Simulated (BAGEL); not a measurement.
# C4H6 (cyclobutene): a chain of runs

Wanted: a single-point energy (HF/jorge-DZP), then the energy (CASSCF(2,2)/jorge-DZP) of C4H6 (cyclobutene). 

The calculation is run with BAGEL 1.2.2.

**Experimental background.**

From NIST CCCBDB, for the gas: dipole moment 0.13 D.

The results are compared with them further down.

## (1) The molecule

C4H6: 10 atoms, total charge 0, spin state singlet. SMILES: `C1=CCC1`. The coordinates come from a PBE0-D4/def2-TZVP relaxation.

Bond lengths: C1–C2 1.334 Å, C2–C3 1.508 Å, C1–C4 1.508 Å, C3–C4 1.558 Å, C1–H5 1.084 Å, C2–H6 1.084 Å, C3–H7 1.093 Å, C3–H8 1.094 Å, C4–H9 1.093 Å, C4–H10 1.094 Å. Some angles: C1–C2–C3 94.3°, C2–C1–C4 94.3°, C2–C3–C4 85.7°, C1–C4–C3 85.7°, C1–C2–H6 133.5°, C3–C2–H6 132.2°, C2–C1–H5 133.5°, C4–C1–H5 132.2°, C2–C3–H7 115.8°, C2–C3–H8 115.8°.

## (2) The energy at HF/jorge-DZP (density fitting with svp-jkfit) (run 1)

calc.json reads:

```json
{ "bagel": [

{
  "title": "molecule",
  "basis": "jorge-dzp.json",
  "df_basis": "svp-jkfit",
  "geometry": [
    { "atom": "C", "xyz": [ -0.62360962,  1.90956825, -0.73019017 ] },
    { "atom": "C", "xyz": [ -2.06925011,  0.23016864,  0.47167564 ] },
    { "atom": "C", "xyz": [  0.02966870, -1.67089584,  0.78442531 ] },
    { "atom": "C", "xyz": [  1.71832797,  0.29101782, -0.61964120 ] },
    { "atom": "H", "xyz": [ -0.97585457,  3.76962567, -1.51348165 ] },
    { "atom": "H", "xyz": [ -4.03928959,  0.21070446,  1.03368019 ] },
    { "atom": "H", "xyz": [ -0.22449946, -3.46462388, -0.20919268 ] },
    { "atom": "H", "xyz": [  0.59998804, -2.07095086,  2.72989836 ] },
    { "atom": "H", "xyz": [  3.28302120,  1.04615238,  0.49888770 ] },
    { "atom": "H", "xyz": [  2.45853369, -0.34770961, -2.44020334 ] }
  ]
},
{
  "title": "hf"
},
{
  "title": "print",
  "file": "orbitals.molden",
  "orbitals": true
}

]}
```

The basis set jorge-DZP is read from a file made from the Basis Set Exchange's data (not shown).

Launch:

```
$ BAGEL_NUM_THREADS=1 BAGEL calc.json > calc.out
```

Standard output:

```text
* using 1 threads per process

  ===============================================================
  ===============================================================

  *** Geometry ***

  { "atom" : "C", "xyz" : [     -0.623610,      1.909568,     -0.730190 ] },
  { "atom" : "C", "xyz" : [     -2.069250,      0.230169,      0.471676 ] },
  { "atom" : "C", "xyz" : [      0.029669,     -1.670896,      0.784425 ] },
  { "atom" : "C", "xyz" : [      1.718328,      0.291018,     -0.619641 ] },
  { "atom" : "H", "xyz" : [     -0.975855,      3.769626,     -1.513482 ] },
  { "atom" : "H", "xyz" : [     -4.039290,      0.210704,      1.033680 ] },
  { "atom" : "H", "xyz" : [     -0.224499,     -3.464624,     -0.209193 ] },
  { "atom" : "H", "xyz" : [      0.599988,     -2.070951,      2.729898 ] },
  { "atom" : "H", "xyz" : [      3.283021,      1.046152,      0.498888 ] },
  { "atom" : "H", "xyz" : [      2.458534,     -0.347710,     -2.440203 ] },

  Number of auxiliary basis functions:      408

  Since a DF basis is specified, we compute 2- and 3-index integrals:
    o Being stored without compression. Storage requirement is 0.026 GB

  Number of basis functions:       90
  Number of electrons      :       30

    * METHOD: MOLECULE                             0.27

  *** RHF ***

  === Nuclear Repulsion ===
   113.6949357623

      * DIIS with orbital gradients will be used.

  === RHF iteration (jorge-dzp.json) ===
      0       -154.78801516          0.01608412           0.05
      1       -154.89760661          0.00758513           0.05
      2       -154.92013551          0.00170955           0.05
      3       -154.92181627          0.00017167           0.05
      4       -154.92184124          0.00004759           0.05
      5       -154.92184320          0.00001560           0.05
      6       -154.92184339          0.00000298           0.05
      7       -154.92184339          0.00000077           0.05
      8       -154.92184339          0.00000010           0.05
      9       -154.92184339          0.00000004           0.05
     10       -154.92184339          0.00000001           0.05
    * SCF iteration converged.

    * Permanent dipole moment:
           (   -0.033692,     0.026714,    -0.003229) a.u.

    * METHOD: HF                                   0.67

    * METHOD: PRINT                                0.01

  ===============================================================
```

Run time: 1.2 s. Hardware: 1 thread of Intel Xeon Platinum 8259CL at 2.50GHz (Skylake/Cascade Lake), shared host; peak memory 0.26 GiB.

## (3) The energy at CASSCF(2,2)/jorge-DZP (density fitting with svp-jkfit) (run 2)

job.json reads:

```json
{ "bagel": [

{
  "title": "molecule",
  "basis": "jorge-dzp.json",
  "df_basis": "svp-jkfit",
  "geometry": [
    { "atom": "C", "xyz": [    -0.62360962,     1.90956825,    -0.73019017 ] },
    { "atom": "C", "xyz": [    -2.06925011,     0.23016864,     0.47167564 ] },
    { "atom": "C", "xyz": [     0.02966870,    -1.67089584,     0.78442531 ] },
    { "atom": "C", "xyz": [     1.71832797,     0.29101782,    -0.61964120 ] },
    { "atom": "H", "xyz": [    -0.97585457,     3.76962567,    -1.51348165 ] },
    { "atom": "H", "xyz": [    -4.03928959,     0.21070446,     1.03368019 ] },
    { "atom": "H", "xyz": [    -0.22449946,    -3.46462388,    -0.20919268 ] },
    { "atom": "H", "xyz": [     0.59998804,    -2.07095086,     2.72989836 ] },
    { "atom": "H", "xyz": [     3.28302120,     1.04615238,     0.49888770 ] },
    { "atom": "H", "xyz": [     2.45853369,    -0.34770961,    -2.44020334 ] }
  ]
},

{
  "title": "hf"
},

{
  "title": "casscf",
  "nstate": 1,
  "nact": 2,
  "nclosed": 14,
  "active": [15, 16],
  "maxiter": 200,
  "natocc": "true"
},

{
  "title": "print",
  "file": "orbitals.molden",
  "orbitals": "true"
}

]}
```

The basis set jorge-DZP is read from a file made from the Basis Set Exchange's data (not shown).

Launch:

```
$ BAGEL_NUM_THREADS=1 BAGEL job.json > job.out
```

Standard output:

```text
* using 1 threads per process

  ===============================================================
  ===============================================================

  *** Geometry ***

  { "atom" : "C", "xyz" : [     -0.623610,      1.909568,     -0.730190 ] },
  { "atom" : "C", "xyz" : [     -2.069250,      0.230169,      0.471676 ] },
  { "atom" : "C", "xyz" : [      0.029669,     -1.670896,      0.784425 ] },
  { "atom" : "C", "xyz" : [      1.718328,      0.291018,     -0.619641 ] },
  { "atom" : "H", "xyz" : [     -0.975855,      3.769626,     -1.513482 ] },
  { "atom" : "H", "xyz" : [     -4.039290,      0.210704,      1.033680 ] },
  { "atom" : "H", "xyz" : [     -0.224499,     -3.464624,     -0.209193 ] },
  { "atom" : "H", "xyz" : [      0.599988,     -2.070951,      2.729898 ] },
  { "atom" : "H", "xyz" : [      3.283021,      1.046152,      0.498888 ] },
  { "atom" : "H", "xyz" : [      2.458534,     -0.347710,     -2.440203 ] },

  Number of auxiliary basis functions:      408

  Since a DF basis is specified, we compute 2- and 3-index integrals:
    o Being stored without compression. Storage requirement is 0.026 GB

  Number of basis functions:       90
  Number of electrons      :       30

    * METHOD: MOLECULE                             0.26

  *** RHF ***

  === Nuclear Repulsion ===
   113.6949357623

      * DIIS with orbital gradients will be used.

  === RHF iteration (jorge-dzp.json) ===
      0       -154.78801516          0.01608412           0.05
      1       -154.89760661          0.00758513           0.06
      2       -154.92013551          0.00170955           0.05
      3       -154.92181627          0.00017167           0.05
      4       -154.92184124          0.00004759           0.05
      5       -154.92184320          0.00001560           0.05
      6       -154.92184339          0.00000298           0.05
      7       -154.92184339          0.00000077           0.05
      8       -154.92184339          0.00000010           0.05
      9       -154.92184339          0.00000004           0.05
     10       -154.92184339          0.00000001           0.05
    * SCF iteration converged.

    * Permanent dipole moment:
           (   -0.033692,     0.026714,    -0.003229) a.u.

    * METHOD: HF                                   0.68

  ---------------------------
      CASSCF calculation
  ---------------------------

    ==== Active orbitals : =====
         Orbital 15
         Orbital 16
    ============================

    * nstate   :      1
    * nclosed  :     14
    * nact     :      2
    * nvirt    :     74
  === CASSCF iteration (jorge-dzp.json) ===

    * Using the second-order algorithm

      0  0      -154.93461528     1.58e-03      0.02

      1  0      -154.94762190     6.52e-04      0.26

      2  0      -154.94874005     1.74e-04      0.27

      3  0      -154.94876270     2.29e-05      0.29

      4  0      -154.94876298     2.54e-06      0.29

      5  0      -154.94876299     2.79e-07      0.29

      6  0      -154.94876299     3.05e-08      0.28

      7  0      -154.94876299     3.32e-09      0.23

    * Second-order optimization converged. *

     guess   0:   closed 1.                   open ..

  === FCI iteration ===

      0  0      -154.92091867     6.72e-02      0.00
      1  0      -154.94876299     4.69e-08      0.00
      2  0 *    -154.94876299     1.57e-16      0.00

     * ci vector, state   0, <S^2> = 0.0000
       2.     0.9792167809
       .2    -0.2028164095

    * METHOD: CASSCF                               2.04

    * METHOD: PRINT                                0.02

  ===============================================================
```

Wall time 3.3 s (1 thread of Intel Xeon Platinum 8259CL at 2.50GHz (Skylake/Cascade Lake), shared host); peak memory 0.26 GiB.

## (4) Outcome

```
                                  quantity          value
         run 1, HF/jorge-DZP: total energy  -154.92184 Eh
        run 1, HF/jorge-DZP: dipole moment         0.11 D
          run 1, HF/jorge-DZP: HOMO energy       -9.51 eV
          run 1, HF/jorge-DZP: LUMO energy        4.61 eV
        run 1, HF/jorge-DZP: HOMO–LUMO gap       14.12 eV
run 2, CASSCF(2,2)/jorge-DZP: total energy  -154.94876 Eh
```

In words: At HF/jorge-DZP: The measured dipole moment is 0.13 D (NIST CCCBDB); the computed value is 0.02 D (16 %) too low.
